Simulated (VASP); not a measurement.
# VN (Fm-3m) in VASP: a series of runs

Aim: see how the results for VN move with the level of theory and the settings. Levels: LDA, PBE. Tasks: relaxation of cell and atoms.

All numbers are computed with VASP 6.6.1; they aren't measurements. Logs are shortened: lines on timing, memory, paths and dates and some standing lists are left out, and cuts for length are marked.

## 1. The crystal as given

Symmetry: Fm-3m, No. 225, cubic system. The conventional cell has a = 4.128 Å, b = 4.128 Å, c = 4.128 Å, α = 90.00°, β = 90.00°, γ = 90.00°. Around V (site symmetry m-3m) lie 6 N at 2.06 Å. Around N (site symmetry m-3m) lie 6 V at 2.06 Å.

## 2. Relaxation of cell and atoms, LDA

File INCAR:

```
SYSTEM = VN
ALGO = Normal
EDIFF = 1E-6
EDIFFG = -0.01
ENCUT = 600
GGA = CA
IBRION = 2
ISIF = 3
ISMEAR = 1
LASPH = .True.
LCHARG = .False.
LREAL = .False.
LWAVE = .False.
NELM = 80
NSW = 90
PREC = Accurate
SIGMA = 0.1
```

File KPOINTS:

```
k-points
0
Gamma
  16 16 16
  0 0 0
```

File POSCAR:

```
VN
1.0
    0.0000000000      2.0640000000      2.0640000000
    2.0640000000      0.0000000000      2.0640000000
    2.0640000000      2.0640000000      0.0000000000
V N
1 1
Direct
    0.0000000000      0.0000000000      0.0000000000
    0.5000000000      0.5000000000      0.5000000000
```

Potentials or basis: VASP PAW LDA potentials, release 64 (V_sv, N).

Started as:

```sh
> cat potpaw_LDA.64/V_sv/POTCAR potpaw_LDA.64/N/POTCAR > POTCAR
> mpirun -np 1 vasp_std > vasp.out
```

OUTCAR:

```text
SYSTEM = VN
   EDIFF = 1E-6
   EDIFFG = -0.01
   ENCUT = 600
   GGA = CA
   IBRION = 2
   ISIF = 3
   ISMEAR = 1
   LASPH = .True.
   LREAL = .False.
   NELM = 80
   NSW = 90
   PREC = Accurate

 ion  position               nearest neighbor table
   1  0.000  0.000  0.000-   2 2.06   2 2.06   2 2.06   2 2.06   2 2.06   2 2.06
   2  0.500  0.500  0.500-   1 2.06   1 2.06   1 2.06   1 2.06   1 2.06   1 2.06

  LATTYP: Found a face centered cubic cell.
 ALAT       =     4.1280000000

  Lattice vectors:

 A1 = (   0.0000000000,   2.0640000000,   2.0640000000)
 A2 = (   2.0640000000,   0.0000000000,   2.0640000000)
 A3 = (   2.0640000000,   2.0640000000,   0.0000000000)

Analysis of symmetry for initial positions (statically):
=====================================================================
 Subroutine PRICEL returns:
 Original cell was already a primitive cell.

 Routine SETGRP: Setting up the symmetry group for a
 face centered cubic supercell.

 Subroutine GETGRP returns: Found 48 space group operations
 (whereof 48 operations were pure point group operations)
 out of a pool of 48 trial point group operations.

The static configuration has the point symmetry O_h .

Analysis of symmetry for dynamics (positions and initial velocities):
=====================================================================
 Subroutine PRICEL returns:
 Original cell was already a primitive cell.

 Routine SETGRP: Setting up the symmetry group for a
 face centered cubic supercell.

 Subroutine GETGRP returns: Found 48 space group operations
 (whereof 48 operations were pure point group operations)
 out of a pool of 48 trial point group operations.

The dynamic configuration has the point symmetry O_h .

 Subroutine INISYM returns: Found 48 space group operations
 (whereof 48 operations are pure point group operations),
 and found     1 'primitive' translations

----------------------------------------------------------------------------------------

                                     Primitive cell

  volume of cell :      17.5857

  direct lattice vectors                    reciprocal lattice vectors
     0.000000000  2.064000000  2.064000000    -0.242248062  0.242248062  0.242248062
     2.064000000  0.000000000  2.064000000     0.242248062 -0.242248062  0.242248062
     2.064000000  2.064000000  0.000000000     0.242248062  0.242248062 -0.242248062

  length of vectors
     2.918936793  2.918936793  2.918936793     0.419585951  0.419585951  0.419585951

  position of ions in fractional coordinates (direct lattice)
     0.000000000  0.000000000  0.000000000
     0.500000000  0.500000000  0.500000000

  ion indices of the primitive-cell ions
   primitive index   ion index
                 1           1
                 2           2

----------------------------------------------------------------------------------------

 KPOINTS: k-points

Automatic generation of k-mesh.
 Grid dimensions read from file:
 generate k-points for:   16   16   16

 Generating k-lattice:

  Cartesian coordinates                     Fractional coordinates (reciprocal lattice)
    -0.015140504  0.015140504  0.015140504     0.062500000  0.000000000  0.000000000
     0.015140504 -0.015140504  0.015140504     0.000000000  0.062500000  0.000000000
     0.015140504  0.015140504 -0.015140504     0.000000000  0.000000000  0.062500000

  Length of vectors
     0.026224122  0.026224122  0.026224122

  Shift w.r.t. Gamma in fractional coordinates (k-lattice)
     0.000000000  0.000000000  0.000000000

 Subroutine IBZKPT returns following result:
 ===========================================

 Found    145 irreducible k-points:

 Following reciprocal coordinates:
            Coordinates               Weight
  0.000000  0.000000  0.000000      1.000000
  0.062500  0.000000  0.000000      8.000000
  0.125000  0.000000  0.000000      8.000000
  0.187500  0.000000  0.000000      8.000000
  0.250000  0.000000  0.000000      8.000000
  0.312500  0.000000  0.000000      8.000000
[... 16 lines left out ...]
 -0.125000  0.062500  0.000000     24.000000
 -0.062500  0.062500  0.000000     12.000000
 [... further k-points ...]
   k-points           NKPTS =    145   k-points in BZ     NKDIM =    145   number of bands    NBANDS=     13
   number of dos      NEDOS =    301   number of ions     NIONS =      2
   total plane-waves  NPLWV =  13824
   dimension x,y,z NGX =    24 NGY =   24 NGZ =   24
   dimension x,y,z NGXF=    48 NGYF=   48 NGZF=   48
   ions per type =               1   1
   NGX,Y,Z   is equivalent  to a cutoff of  13.67, 13.67, 13.67 a.u.
   NGXF,Y,Z  is equivalent  to a cutoff of  27.34, 27.34, 27.34 a.u.
 SYSTEM =  VN
   PREC   = accura    normal or accurate (medium, high low for compatibility)
   ISTART =      0    job   : 0-new  1-cont  2-samecut
   ICHARG =      2    charge: 1-file 2-atom 10-const
   ISPIN  =      1    spin polarized calculation?
   LNONCOLLINEAR =      F non collinear calculations
   LSORBIT =      F    spin-orbit coupling
   LASPH  =      T    aspherical Exc in radial PAW
   ENCUT  =  600.0 eV  44.10 Ry    6.64 a.u.   5.83  5.83  5.83*2*pi/ulx,y,z
   NELM   =     80;   NELMIN=  2; NELMDL= -5     # of ELM steps
   EDIFF  = 0.1E-05   stopping-criterion for ELM
   LREAL  =      F    real-space projection
   EDIFFG = -.1E-01   stopping-criterion for IOM
   NSW    =     90    number of steps for IOM
   IBRION =      2    ionic relax: 0-MD 1-quasi-New 2-CG
   NFREE  =      1    steps in history (QN), initial steepest desc. (CG)
   ISIF   =      3    stress and relaxation
   ISYM   =      2    0-nonsym 1-usesym 2-fastsym
   POTIM  = 0.5000    time-step for ionic-motion
   TEBEG  =    0.0;   TEEND  =   0.0 temperature during run
   PSTRESS=    0.0 pullay stress
   NELECT =      18.0000    total number of electrons
   NUPDOWN=      -1.0000    fix difference up-down
   EMIN   =  10.00;   EMAX   =-10.00  energy-range for DOS
   EFERMI =   0.00;   METHOD = LEGACY
   ISMEAR =     1;   SIGMA  =   0.10  broadening in eV -4-tet -1-fermi 0-gaus
   EFERMI_NEDOS =   21; number of points for ismear=-14 and -15
   IALGO  =     38    algorithm
   IMIX   =      4    mixing-type and parameters
     AMIX     =   0.40;   BMIX     =  1.00
     AMIX_MAG =   1.60;   BMIX_MAG =  1.00
  volume/ion in A,a.u.               =       8.79        59.34
  Fermi-wavevector in a.u.,A,eV,Ry     =   1.649856  3.117775 37.035385  2.722024
  Thomas-Fermi vector in A             =   2.738904
   LORBIT       =      0    0 simple, 1 ext, 2 COOP (PROOUT), +10 PAW based schemes
   GGA     = CA    functional components
   LHFCALC =     F    Hartree Fock is set to
   AEXX    =    0.0000 exact exchange contribution
   IVDW    =     0    specifies the selected vdW correction
   LEPSILON=     F    determine dielectric tensor
   LRPA    =     F    only Hartree local field effects (RPA)
 conjugate gradient relaxation of ions
 non-spin polarized calculation
 Methfessel and Paxton  Order N= 1 SIGMA  =   0.10
  energy-cutoff  :      600.00
  volume of cell :       17.59
 maximum number of plane-waves:       604
   NGX = 11   NGY = 11   NGZ = 11

--------------------------------------- Ionic step        1  -------------------------------------------

 number of electron      18.0000004 magnetization

 Free energy of the ion-electron system (eV)
  ---------------------------------------------------
  ext. energy  EPLUGINS =         0.00000000
  ---------------------------------------------------
  free energy    TOTEN  =       -21.46099579 eV

  energy without entropy =      -21.46106552  energy(sigma->0) =      -21.46101903

------------------------ aborting loop because EDIFF is reached ----------------------------------------

  FORCE on cell =-STRESS in cart. coord.  units (eV):
  Direction    XX          YY          ZZ          XY          YZ          ZX
  --------------------------------------------------------------------------------------
  -------------------------------------------------------------------------------------
  Total       -2.1167696     -2.1167696     -2.1167696      0.0000000     -0.0000000      0.0000000
  in kB     -192.8524264   -192.8524264   -192.8524264      0.0000000     -0.0000000      0.0000000
  external PRESSURE =    -192.8524264 kB  Pullay stress =       0.0000000 kB
[... 93 lines left out ...]
  energy  without entropy=      -21.5258730686  energy(sigma->0) =      -21.52585480

--------------------------------------- Ionic step        4  -------------------------------------------

 number of electron      18.0000001 magnetization

 Free energy of the ion-electron system (eV)
  ---------------------------------------------------
  ext. energy  EPLUGINS =         0.00000000
  ---------------------------------------------------
  free energy    TOTEN  =       -21.52590031 eV

  energy without entropy =      -21.52592884  energy(sigma->0) =      -21.52590982

 E-fermi :  12.6283     XC(G=0): -14.2836

 val. band max:       12.6088163745   @ k =   0.2500   0.0000   0.0000
 cond. band min:      12.6356213330   @ k =  -0.2500   0.3125   0.0625
 fundamental gap:      0.0268049585
 Fermi energy:        12.6283072513

 k-point     1 :       0.0000    0.0000    0.0000
  band No.  band energies     occupation
      1     -52.0696      2.00000
      2     -26.0865      2.00000
      3     -26.0865      2.00000
      4     -26.0865      2.00000
      5      -5.5769      2.00000
      6      10.2671      2.00000
      7      10.2671      2.00000
      8      10.2671      2.00000
      9      10.8993      2.00000
     10      10.8993      2.00000
     11      10.8993      2.00000
     12      12.0286      2.00000
     13      12.0286      2.00000
[... 353 lines left out ...]
 k-point    24 :      -0.0625    0.0625    0.0000
  band No.  band energies     occupation
      1     -52.0598      2.00000
      2     -26.1459      2.00000
      3     -26.1024      2.00000
      4     -26.0878      2.00000
      5      -5.3443      2.00000
      6       8.9120      2.00000
      7       9.0913      2.00000
      8       9.4245      2.00000
      9      11.0195      2.00000
     10      11.4943      2.00000
     11      11.6135      2.00000
     12      12.6718      0.33487
     13      13.4589     -0.00000

 [... further k-points ...]
[... 5 lines left out ...]
  --------------------------------------------------------------------------------------
  -------------------------------------------------------------------------------------
  Total       -0.0096439     -0.0096439     -0.0096439      0.0000000     -0.0000000      0.0000000
  in kB       -0.9328586     -0.9328586     -0.9328586      0.0000000     -0.0000000      0.0000000
  external PRESSURE =      -0.9328586 kB  Pullay stress =       0.0000000 kB
[... 17 lines left out ...]
  FREE ENERGIE OF THE ION-ELECTRON SYSTEM (eV)
  ---------------------------------------------------
  free  energy   TOTEN  =       -21.5259003067 eV

  energy  without entropy=      -21.5259288379  energy(sigma->0) =      -21.52590982

 reached required accuracy - stopping structural energy minimisation
```

Wall time 85 s (1 thread of Intel Xeon Platinum 8259CL at 2.50GHz (Skylake/Cascade Lake), shared host); peak memory 0.17 GiB.

What came out:

```yaml
Free_energy: -21.5259 eV
Relaxed_volume: 8.28 Å³/atom
Relaxed_cell: a = 2.861 Å, b = 2.861 Å, c = 2.861 Å, α = 60.00°, β = 60.00°, γ = 60.00°
Space_group_after_relaxing_to_0.05_Å: Fm-3m (No. 225)
Energy_gained_by_relaxing: 32.5 meV/atom
Ionic_steps: 4
Pressure_after_relaxing: -0.1 GPa
```

Step by step:
```csv
step,energy change (eV),largest force (eV/Å),pressure (GPa),volume (Å³)
1,0.0000,0.0000,-19.29,17.59
2,0.1278,0.0000,43.85,15.03
3,-0.0648,0.0000,-0.67,16.59
4,-0.0649,0.0000,-0.09,16.56
```

Final structure:
```xyz
2
Lattice="0.0000 2.0232 2.0232 2.0232 0.0000 2.0232 2.0232 2.0232 0.0000" Properties=species:S:1:pos:R:3 pbc="T T T"
V     4.0464    2.0232    2.0232
N     2.0232    2.0232    2.0232
```

Levels at points of the mesh, in eV from the Fermi level:
| k point | band 7 | band 8 | band 9 | band 10 | band 11 | band 12 |
| --- | --- | --- | --- | --- | --- | --- |
| (0.00, 0.00, 0.00) | -2.36 | -2.36 | -1.73 | -1.73 | -1.73 | -0.60 |
| (0.50, 0.00, 0.00) | -6.51 | -6.51 | 0.62 | 0.62 | 1.58 | 5.33 |
| (0.50, 0.50, 0.00) | -4.22 | -3.81 | -3.81 | 0.47 | 1.30 | 1.30 |

Caveat: the bands computed are all filled at some k points, so no gap is given; the run has no spin polarisation. Zero-point motion and thermal expansion aren't in these numbers.

## 3. Relaxation of cell and atoms, LDA

This run uses another cell than the first one, of 8.28 Å³/atom, 0.942 times its volume.

INCAR, as its differences from that of step 2:

```diff
@@ -2,4 +2,4 @@
 ALGO = Normal
-EDIFF = 1E-6
-EDIFFG = -0.01
+EDIFF = 1E-7
+EDIFFG = -0.005
 ENCUT = 600
```

KPOINTS is that of step 2.

File POSCAR:

```
VN                                      
1.0
    0.0000000000      2.0232001773      2.0232001773
    2.0232001773     -0.0000000000      2.0232001773
    2.0232001773      2.0232001773      0.0000000000
  V               N             
     1     1
Direct
     0.0000000000000000    1.0000000000000000    1.0000000000000000
     0.5000000000000000    0.5000000000000000    0.5000000000000000
```

Potentials or basis: VASP PAW LDA potentials, release 64 (V_sv, N).

Started as:

```sh
> cat potpaw_LDA.64/V_sv/POTCAR potpaw_LDA.64/N/POTCAR > POTCAR
> mpirun -np 1 vasp_std > vasp.out
```

OUTCAR:

```text
SYSTEM = VN
   EDIFF = 1E-7
   EDIFFG = -0.005
   ENCUT = 600
   GGA = CA
   IBRION = 2
   ISIF = 3
   ISMEAR = 1
   LASPH = .True.
   LREAL = .False.
   NELM = 80
   NSW = 90
   PREC = Accurate

 ion  position               nearest neighbor table
   1  0.000  0.000  0.000-   2 2.02   2 2.02   2 2.02   2 2.02   2 2.02   2 2.02
   2  0.500  0.500  0.500-   1 2.02   1 2.02   1 2.02   1 2.02   1 2.02   1 2.02

  LATTYP: Found a face centered cubic cell.
 ALAT       =     4.0464003546

  Lattice vectors:

 A1 = (   0.0000000000,   2.0232001773,   2.0232001773)
 A2 = (   2.0232001773,   0.0000000000,   2.0232001773)
 A3 = (   2.0232001773,   2.0232001773,   0.0000000000)

Analysis of symmetry for initial positions (statically):
=====================================================================
 Subroutine PRICEL returns:
 Original cell was already a primitive cell.

 Routine SETGRP: Setting up the symmetry group for a
 face centered cubic supercell.

 Subroutine GETGRP returns: Found 48 space group operations
 (whereof 48 operations were pure point group operations)
 out of a pool of 48 trial point group operations.

[... 171 lines left out ...]
 k-point     1 :       0.0000    0.0000    0.0000
  band No.  band energies     occupation
      1     -52.0699      2.00000
      2     -26.0866      2.00000
      3     -26.0866      2.00000
      4     -26.0866      2.00000
      5      -5.5778      2.00000
      6      10.2659      2.00000
      7      10.2659      2.00000
      8      10.2659      2.00000
      9      10.8993      2.00000
     10      10.8993      2.00000
     11      10.8993      2.00000
     12      12.0285      2.00000
     13      12.0285      2.00000
[... 354 lines left out ...]
  band No.  band energies     occupation
      1     -52.0600      2.00000
      2     -26.1460      2.00000
      3     -26.1025      2.00000
      4     -26.0878      2.00000
      5      -5.3451      2.00000
      6       8.9111      2.00000
      7       9.0905      2.00000
      8       9.4238      2.00000
      9      11.0195      2.00000
     10      11.4942      2.00000
     11      11.6130      2.00000
     12      12.6715      0.33633
     13      13.4584     -0.00000

 [... further k-points ...]
[... 5 lines left out ...]
  --------------------------------------------------------------------------------------
  -------------------------------------------------------------------------------------
  Total        0.0033052      0.0033052      0.0033052     -0.0000000      0.0000000      0.0000000
  in kB        0.3197152      0.3197152      0.3197152     -0.0000000      0.0000000      0.0000000
  external PRESSURE =       0.3197152 kB  Pullay stress =       0.0000000 kB

 VOLUME and BASIS-vectors are now :
 -----------------------------------------------------------------------------
  energy-cutoff  :      600.00
  volume of cell :       16.56
      direct lattice vectors                 reciprocal lattice vectors
     0.000000000  2.023200177  2.023200177    -0.247133233  0.247133233  0.247133233
     2.023200177  0.000000000  2.023200177     0.247133233 -0.247133233  0.247133233
     2.023200177  2.023200177  0.000000000     0.247133233  0.247133233 -0.247133233

 POSITION                                       TOTAL-FORCE (eV/Angst)
 -----------------------------------------------------------------------------------
      0.00000      0.00000      0.00000        -0.000000     -0.000000     -0.000000
      2.02320      2.02320      2.02320         0.000000      0.000000      0.000000
 -----------------------------------------------------------------------------------
    total drift:                                0.000000     -0.000000     -0.000000

  FREE ENERGIE OF THE ION-ELECTRON SYSTEM (eV)
  ---------------------------------------------------
  free  energy   TOTEN  =       -21.5240391121 eV

  energy  without entropy=      -21.5240656911  energy(sigma->0) =      -21.52404797

 reached required accuracy - stopping structural energy minimisation
```

CONTCAR:

```text
VN
   1.00000000000000
     0.0000000000000000    2.0232001773000001    2.0232001773000001
     2.0232001773000001    0.0000000000000000    2.0232001773000001
     2.0232001773000001    2.0232001773000001    0.0000000000000000
  V               N
     1     1
Direct
     0.0000000000000000    0.0000000000000000    0.0000000000000000
     0.5000000000000000    0.5000000000000000    0.5000000000000000

  0.00000000E+00  0.00000000E+00  0.00000000E+00
  0.00000000E+00  0.00000000E+00  0.00000000E+00
```

Run time: 27 s. Hardware: 1 thread of Intel Xeon Platinum 8259CL at 2.50GHz (Skylake/Cascade Lake), shared host; peak memory 0.16 GiB.

Results:

```yaml
Free_energy: -21.5240 eV
Pressure_after_relaxing: 0.0 GPa
```

Final structure:
```
V N
1.0
     0.00000    2.02320    2.02320
     2.02320    0.00000    2.02320
     2.02320    2.02320    0.00000
V N
1 1
Direct
  0.00000 0.00000 0.00000
  0.50000 0.50000 0.50000
```

Levels at points of the mesh, in eV from the Fermi level:
| k point | band 6 | band 7 | band 8 | band 9 | band 10 | band 11 | band 12 | band 13 |
| --- | --- | --- | --- | --- | --- | --- | --- | --- |
| (0.00, 0.00, 0.00) | -2.36 | -2.36 | -2.36 | -1.73 | -1.73 | -1.73 | -0.60 | -0.60 |
| (0.50, 0.00, 0.00) | -9.37 | -6.51 | -6.51 | 0.62 | 0.62 | 1.58 | 5.33 | 5.33 |
| (0.50, 0.50, 0.00) | -6.89 | -4.22 | -3.81 | -3.81 | 0.47 | 1.30 | 1.30 | 3.03 |

Caveat: the relaxation stopped at its first step, so nothing moved; the bands computed are all filled at some k points, so no gap is given; the run has no spin polarisation.

[end of part 1 of 2]
